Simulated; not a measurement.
# SiO₂: course of a relaxation

Level of theory: DFT LDA, scalar-relativistic, plane waves, PAW. Run with 420 eV cutoff, 6×4×6 k-mesh, Gaussian smearing of 0.02 eV, no spin polarisation.

What was changed: strain along c alone, the other axes held, atoms relaxed: -1.0 %.

Command:

```bash
dft run input.yaml --threads 2 --pin off --max-ram 5120MiB --backend cpu --events-out ev --progress --plain --runs-dir out
```

Input:

```yaml
crystal:
  lattice:
    - [4.8850799679, 0.0, 0.0207949733]
    - [0.0, 8.1321651564, 0.0]
    - [-2.4229869198, 0.0, 4.3584581914]
  atoms:
    - { symbol: Si, position: [0.5667304776, 0.9384611403, 0.3276898958] }
    - { symbol: Si, position: [0.4332695224, 0.4384611403, 0.6723101042] }
    - { symbol: Si, position: [0.2392064133, 0.064035743, 0.6726487349] }
    - { symbol: Si, position: [0.7607935867, 0.564035743, 0.3273512651] }
    - { symbol: O, position: [0.8707731289, 0.0532320186, 0.4392243706] }
    - { symbol: O, position: [0.1292268711, 0.5532320186, 0.5607756294] }
    - { symbol: O, position: [0.302035571, 0.0013449441, 0.0002584803] }
    - { symbol: O, position: [0.5682311652, 0.4491860498, 0.4387751571] }
    - { symbol: O, position: [0.3460502207, 0.2512411042, 0.6920107578] }
    - { symbol: O, position: [0.697964429, 0.5013449441, 0.9997415197] }
    - { symbol: O, position: [0.4317688348, 0.9491860498, 0.5612248429] }
    - { symbol: O, position: [0.6539497793, 0.7512411042, 0.3079892422] }
basis:
  ecutwfc: 420
kpoints:
  mp_grid: { grid: [6, 4, 6] }
hamiltonian:
  xc: lda
scf:
  occupations: { method: gaussian, width: 0.02 }
output:
  forces: true
  stress: true
  eigenvalues: true
relax:
  adjacent_minimum: "off"
  f_tol: 0.008
  max_steps: 40
```

F is the free energy.

Steps:

| step | F − F(1) (eV) | largest force component (eV/Å) |
| --- | --- | --- |
| 1 | 0.0000 | 0.368 |
| 2 | -0.0072 | 0.230 |
| 3 | -0.0170 | 0.022 |
| 4 | -0.0177 | 0.019 |
| 5 | -0.0178 | 0.002 |

Relaxed structure:

```
CELL_PARAMETERS angstrom
4.88508 0.00000 0.02079
0.00000 8.13217 0.00000
-2.42299 0.00000 4.35846
ATOMIC_POSITIONS crystal
Si 0.56989 0.93822 0.33514
Si 0.43011 0.43822 0.66486
Si 0.24228 0.06419 0.68001
Si 0.75772 0.56419 0.31999
O 0.87501 0.05167 0.44293
O 0.12499 0.55167 0.55707
O 0.30089 0.00488 0.01103
O 0.55887 0.44736 0.42316
O 0.34811 0.25118 0.69355
O 0.69911 0.50488 0.98897
O 0.44113 0.94736 0.57684
O 0.65189 0.75118 0.30645
```

Symmetry: P2_1, No. 4, monoclinic system. Conventional cell: a = 4.885 Å, b = 8.132 Å, c = 4.987 Å, α = 90.00°, β = 118.83°, γ = 90.00°. Si (site symmetry 1) has 4 O at 1.60 to 1.61 Å as nearest neighbours. Si (site symmetry 1) has 4 O at 1.60 to 1.61 Å as nearest neighbours. Around O (site symmetry 1) lie 2 Si at 1.61 Å. O (site symmetry 1) has 2 Si at 1.61 Å as nearest neighbours. O (site symmetry 1) has 2 Si at 1.61 Å as nearest neighbours. O (site symmetry 1) is surrounded by 2 Si at 1.60 Å.

The run converged. It took 2.2 min on 2 threads of Arm Neoverse V1, on a shared host, peak memory 0.57 GiB.